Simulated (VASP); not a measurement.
Crystal: SbPd.

```
Sb Pd
1.0
     4.07530    0.00000    0.00000
    -2.03765    3.52931    0.00000
     0.00000    0.00000    5.59100
Sb Pd
2 2
Direct
  0.33333 0.66667 0.25000
  0.66667 0.33333 0.75000
  0.00000 0.00000 0.00000
  0.00000 0.00000 0.50000
```

| Quantity | Value |
| --- | --- |
| Program | VASP 6.6.1 |
| Task | relaxation of cell and atoms |
| Functional | RPBE |
| Potentials or basis | VASP PAW PBE potentials, release 64 (Sb, Pd) |
| Cutoff | 600 eV |
| k mesh | 12 × 12 × 7 |
| Occupations | methfessel-paxton, width 0.1 eV |
| Spin | no spin polarisation |

At the start: pressure 8.4 GPa; volume 20.10 Å³/atom.

Task: How do energy, volume and symmetry change on relaxing?

Result: Over 6 steps the energy falls by 36.6 meV/atom and the volume is 21.60 Å³/atom (+7.4 %); space group P6_3/mmc (No. 194, to 0.05 Å).

Step by step:
| step | energy change (eV) | largest force (eV/Å) | pressure (GPa) | volume (Å³) |
| --- | --- | --- | --- | --- |
| 1 | 0.0000 | 0.0000 | 8.37 | 80.42 |
| 2 | -0.0086 | 0.0000 | -5.95 | 93.27 |
| 3 | -0.1457 | 0.0000 | -0.10 | 86.52 |
| 4 | -0.1457 | 0.0000 | 0.06 | 86.39 |
| 5 | -0.1461 | 0.0000 | 0.06 | 86.40 |
| 6 | -0.1462 | 0.0000 | 0.06 | 86.40 |

Final structure:
```
CELL_PARAMETERS angstrom
4.16405 0.00000 0.00000
-2.08202 3.60617 0.00000
0.00000 0.00000 5.75372
ATOMIC_POSITIONS crystal
Sb 0.33333 0.66667 0.25000
Sb 0.66667 0.33333 0.75000
Pd 0.00000 0.00000 0.00000
Pd 0.00000 0.00000 0.50000
```

Caveat: the PAW data sets were made with another functional, which shifts forces and pressure a little.

Run time: the RPBE cell relaxation behind this (4 atoms in its input) took 3.7 min (wall time) on one MPI rank of Intel Xeon 6975P-C (Granite Rapids). The command was `mpirun -np 1 vasp_std > vasp.out`. The host was shared with other jobs, which can slow a run.
